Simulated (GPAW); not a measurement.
# ZrSe2 (P-3m1) in GPAW: a series of runs, part 2 of 2

GPAW 26.7.0. The steps go on from the part before.

## 3. Band structure, r2SCAN, spin-orbit coupling, no magnetisation

Input file run.py:

```python
import numpy as np
from ase.dft.bandgap import bandgap
from ase.io import read, write
from ase.units import GPa
from gpaw import GPAW, PW
from gpaw.spinorbit import soc_eigenstates

atoms = read('ZrSe2.xyz')

calc = GPAW(mode=PW(600),
            xc='MGGA_X_R2SCAN+MGGA_C_R2SCAN',
            kpts={'size': (6, 6, 4), 'gamma': True},
            occupations={'name': 'fermi-dirac', 'width': 0.05},
            nbands=24,
            convergence={'density': 1e-05, 'energy': 1e-05},
            maxiter=150,
            txt='gpaw.txt')
atoms.calc = calc
energy = atoms.get_potential_energy()
forces = atoms.get_forces()
stress = atoms.get_stress()
calc.write('gs.gpw')
write('result.traj', atoms)
print(f'Energy: {energy:.6f} eV')
print('Forces (eV/A):')
print(forces.round(4))
print('Stress (GPa):', (stress / GPa).round(3))
print('Fermi level:', round(calc.get_fermi_level(), 4), 'eV')
print(f'Gap: {bandgap(calc)[0]:.4f} eV, direct: {bandgap(calc, direct=True)[0]:.4f} eV')

path = atoms.cell.bandpath('GMKGALHA,LM,KH', npoints=80, eps=1e-4)
bs_calc = calc.fixed_density(kpts=path, symmetry='off', nbands=39,
                             convergence={'bands': 'CBM+6.0', 'eigenstates': 1e-6}, txt='bands.txt')
bs = bs_calc.band_structure()
bs.write('bs.json')
print(f'Gap on the path: {bandgap(bs_calc)[0]:.4f} eV')

soc = soc_eigenstates(bs_calc, theta=54.7, phi=45, ignore_xc_potential=True)
np.savetxt('soc_bands.dat', soc.eigenvalues(), fmt='%.4f')
mesh = soc_eigenstates('gs.gpw', theta=54.7, phi=45, ignore_xc_potential=True)
np.savetxt('soc_mesh.dat', mesh.eigenvalues(), fmt='%.4f')
print('Fermi level with spin-orbit coupling:', round(mesh.fermi_level, 4), 'eV')
```

Input file ZrSe2.xyz:

```xyz
3
Lattice="3.7980000000 0.0000000000 0.0000000000 -1.8990000000 3.2891644836 0.0000000000 0.0000000000 0.0000000000 6.1920000000" Properties=species:S:1:pos:R:3 pbc="T T T"
Zr     0.0000000000      0.0000000000      0.0000000000
Se     1.8990000002      1.0963881611      4.6440000000
Se    -0.0000000002      2.1927763225      1.5480000000
```

Potentials or basis: GPAW PAW data sets (gpaw-data 1.2.1), pw.

Command:

```sh
> OMP_NUM_THREADS=1 python run.py
```

gpaw.txt:

```text
__  _  _
 | _ |_)|_||  |
 |__||  | ||/\| - 26.7.0

Input parameters:
  mode=PW(ecut=600.0),
  convergence={'density': 1e-05, 'energy': 1e-05},
  kpts=MonkhorstPack(size=(6, 6, 4), gamma=True),
  maxiter=150,
  nbands=24,
  occupations=Occupations(name='fermi-dirac', width=0.05),
  xc=XC(name='MGGA_X_R2SCAN+MGGA_C_R2SCAN')

Diagonalizing LCAO Hamiltonian
Converting LCAO to pw mode

            Se

        Se

       Zr

Atoms  # Å, Bohr magnetons
|   | symbol |         x |        y |        z |    initial magnetic moments |
|---|--------|-----------|----------|----------|-----------------------------|
| 0 |     Zr |  0.000000 | 0.000000 | 0.000000 | ( 0.0000,  0.0000,  0.0000) |
| 1 |     Se |  1.899000 | 1.096388 | 4.644000 | ( 0.0000,  0.0000,  0.0000) |
| 2 |     Se | -0.000000 | 2.192776 | 1.548000 | ( 0.0000,  0.0000,  0.0000) |

Unit cell  # Å
| periodic |         x |        y |        z |  lengths |     angles |
|----------|-----------|----------|----------|----------|------------|
|      yes |  3.798000 | 0.000000 | 0.000000 | 3.798000 |  90.000000 |
|      yes | -1.899000 | 3.289164 | 0.000000 | 3.798000 |  90.000000 |
|      yes |  0.000000 | 0.000000 | 6.192000 | 6.192000 | 120.000000 |

Number of symmetries: 12
Symmetry operations  # r_c * U_cc + t_c -> r_c
|    | kind |            matrix            |
|----|------|------------------------------|
|  0 |  σ   |  1, 1, 0,  0,-1, 0,  0, 0, 1 |
|  1 |  S6  |  1, 1, 0, -1, 0, 0,  0, 0,-1 |
|  2 |  E   |  1, 0, 0,  0, 1, 0,  0, 0, 1 |
|  3 |  C2  |  1, 0, 0, -1,-1, 0,  0, 0,-1 |
|  4 |  C2  |  0, 1, 0,  1, 0, 0,  0, 0,-1 |
[... 145 lines left out ...]
|iter:   4| |  -37.140615 | +1.74 | +2.26 |
|iter:   5| |  -47.104863 | +1.16 | -0.23 |
|iter:   6| |  -48.666028 | -0.82 | -1.56 |
|iter:   7| |  -48.617700 | -2.11 | -1.58 |
|iter:   8| |  -48.622986 | -2.79 | -1.95 |
|iter:   9| |  -48.622804 | -4.02 | -2.69 |
|iter:  10| |  -48.622796c| -4.46 | -2.92 |
|iter:  11| |  -48.622789c| -6.02 | -3.40 |
|iter:  12| |  -48.622789c| -7.12 | -4.31 |
|iter:  13| |  -48.622789c| -7.47c| -4.55 |
|iter:  14| |  -48.622789c| -8.26c| -5.29c|

Converged in 14 steps
Energy contributions relative to reference atoms: (reference = -230100.635496)

Energy contributions:
  Kinetic:          19.296646
  Coulomb:         -21.192397
  Zero:              0.135883
  External:          0.000000
  Xc:              -46.862904
  Entropy:          -0.000036
  Spinorbit:         0.000000
  ----------------------------
  Free energy:     -48.622807
  Extrapolated:    -48.622789

dipole moment: (-6.938671, -12.018131, -22.624672)  # |e|*Ang

Fermi level: 5.700
Eigenvalues  # (at kpt = [0.000, 0.000, 0.000])
| band index |      eig [eV] | occ [0-2] |
|------------|---------------|-----------|
|          0 |       -45.798 |     2.000 |
|        ... |               |           |
|          4 |        -8.300 |     2.000 |
|          5 |        -6.982 |     2.000 |
|          6 |         0.632 |     2.000 |
|          7 |         2.529 |     2.000 |
|          8 |         2.529 |     2.000 |
|          9 |         5.303 |     1.999 |
[... 8 lines left out ...]
|         18 |        11.080 |     0.000 |
|         19 |        14.964 |     0.000 |
|        ... |               |           |
|         23 |        19.015 |     0.000 |

Gap: 0.680 eV
Transition (v -> c):
  (s=0, k=0, n=11, [0.00, 0.00, 0.00]) -> (s=0, k=23, n=12, [0.50, 0.50, 0.50])
Direct/indirect transitions are different
Direct gap: 1.345 eV
Transition at: (s=0, k=0, n=11, [0.00, 0.00, 0.00])

Forces  # eV/Ang
|        x |       y |        z |
|----------|---------|----------|
|  0.00000 | 0.00000 |  0.00000 |  # Zr   0
|  0.00000 | 0.00000 | -0.12593 |  # Se   1
| -0.00000 | 0.00000 |  0.12593 |  # Se   2

Stress tensor  # eV/Ang^3
|         x |         y |         z |
|-----------|-----------|-----------|
| -0.007181 |  0.000000 |  0.000000 |
|  0.000000 | -0.007181 |  0.000000 |
|  0.000000 |  0.000000 | -0.010106 |

# Writing to gs.gpw (mode='')
```

stdout:

```text
Energy: -48.622789 eV
Forces (eV/A):
[[ 0.      0.      0.    ]
 [ 0.      0.     -0.1259]
 [-0.      0.      0.1259]]
Stress (GPa): [-1.151 -1.151 -1.619  0.     0.     0.   ]
Fermi level: 5.6997 eV
Gap: 0.6800 eV, direct: 1.3453 eV
Gap on the path: 0.6743 eV
Fermi level with spin-orbit coupling: 5.7634 eV
```

bands.txt:

```text
Diagonalizing LCAO Hamiltonian
Converting LCAO to pw mode
convergence criteria:
- Maximum integral of absolute [eigenst]ate change: 1e-06 eV^2 / valence electron
maximum number of iterations: 150

SCF iterations
|iter     | |      energy | eigst |  dens |
|---------|-|-------------|-------|-------|
[... 85 lines left out ...]
         [0.5       , 0.        , 0.08333333],
         [0.5       , 0.        , 0.        ],
         [0.33333333, 0.33333333, 0.        ],
         [0.33333333, 0.33333333, 0.08333333],
         [0.33333333, 0.33333333, 0.16666667],
         [0.33333333, 0.33333333, 0.25      ],
         [0.33333333, 0.33333333, 0.33333333],
         [0.33333333, 0.33333333, 0.41666667],
         [0.33333333, 0.33333333, 0.5       ]])),
  maxiter=150,
  nbands=39,
  occupations=Occupations(name='fermi-dirac', width=0.05),
  symmetry=Symmetry(point_group=False, time_reversal=False),
  xc=XC(name='MGGA_X_R2SCAN+MGGA_C_R2SCAN')
```

Results:

- Free energy: -48.6228 eV
- Pressure: 1.3 GPa
- Largest force: 0.126 eV/Å
- Band gap on the k mesh: 0.54 eV, indirect (least direct gap 1.20 eV)
- Band gap along the path: 0.54 eV, indirect (least direct gap 1.20 eV)

Forces on the atoms (eV/Å):
```
Zr   0.000  0.000  0.000
Se   0.000  0.000 -0.126
Se   0.000  0.000  0.126
```

Stress tensor (GPa, compression positive):
```
1.15 0.00 0.00
0.00 1.15 0.00
0.00 0.00 1.62
```

Levels at the corners of the path, in eV from the valence-band top:
| point | band 21 | band 22 | band 23 | band 24 | band 25 | band 26 | band 27 | band 28 |
| --- | --- | --- | --- | --- | --- | --- | --- | --- |
| Γ | -0.05 | -0.05 | 0.00 | 0.00 | 1.20 | 1.20 | 1.21 | 1.21 |
| M | -2.33 | -2.33 | -1.53 | -1.53 | 0.73 | 0.73 | 2.71 | 2.71 |
| K | -2.47 | -2.47 | -1.92 | -1.92 | 1.90 | 1.90 | 2.75 | 2.75 |
| Γ | -0.05 | -0.05 | 0.00 | 0.00 | 1.20 | 1.20 | 1.21 | 1.21 |
| A | -0.52 | -0.52 | -0.21 | -0.21 | 1.18 | 1.18 | 1.19 | 1.19 |
| L | -1.35 | -1.35 | -1.03 | -1.03 | 0.54 | 0.54 | 2.71 | 2.71 |
| H | -2.22 | -2.22 | -2.17 | -2.17 | 1.97 | 1.97 | 2.38 | 2.38 |
| A | -0.52 | -0.52 | -0.21 | -0.21 | 1.18 | 1.18 | 1.19 | 1.19 |
| L | -1.35 | -1.35 | -1.03 | -1.03 | 0.54 | 0.54 | 2.71 | 2.71 |
| M | -2.33 | -2.33 | -1.53 | -1.53 | 0.73 | 0.73 | 2.71 | 2.71 |
| K | -2.47 | -2.47 | -1.92 | -1.92 | 1.90 | 1.90 | 2.75 | 2.75 |
| H | -2.22 | -2.22 | -2.17 | -2.17 | 1.97 | 1.97 | 2.38 | 2.38 |

Caveat: spin-orbit coupling was added after a scalar SCF, so levels and gaps hold it while energy, forces, pressure and moments don't; this program's spin-orbit splittings come out too wide for heavy elements; the PAW data sets were made with another functional, which shifts forces and pressure a little.

## 4. Comparison with measurements

Step 2. Measured gap of ZrSe2: 1.2 eV (indirect; quoted in “Stress-Tuned Optical Transitions in Layered 1T-MX2 (M= Hf, Zr, Sn; X= S, Se) Crystals”, 2022, arxiv:2210.12074). This calculation gives 0.29 eV (-0.91 eV). Spin-orbit coupling on Se, Zr is left out. The value is that of LDA, without temperature or zero-point motion. Semilocal functionals fall short of measured gaps as a rule.

Step 3. Against the measured gap of ZrSe2, 1.2 eV (indirect; quoted in “Stress-Tuned Optical Transitions in Layered 1T-MX2 (M= Hf, Zr, Sn; X= S, Se) Crystals”, 2022, arxiv:2210.12074), the calculated 0.54 eV is off by -0.66 eV. The value is that of r2SCAN, without temperature or zero-point motion.
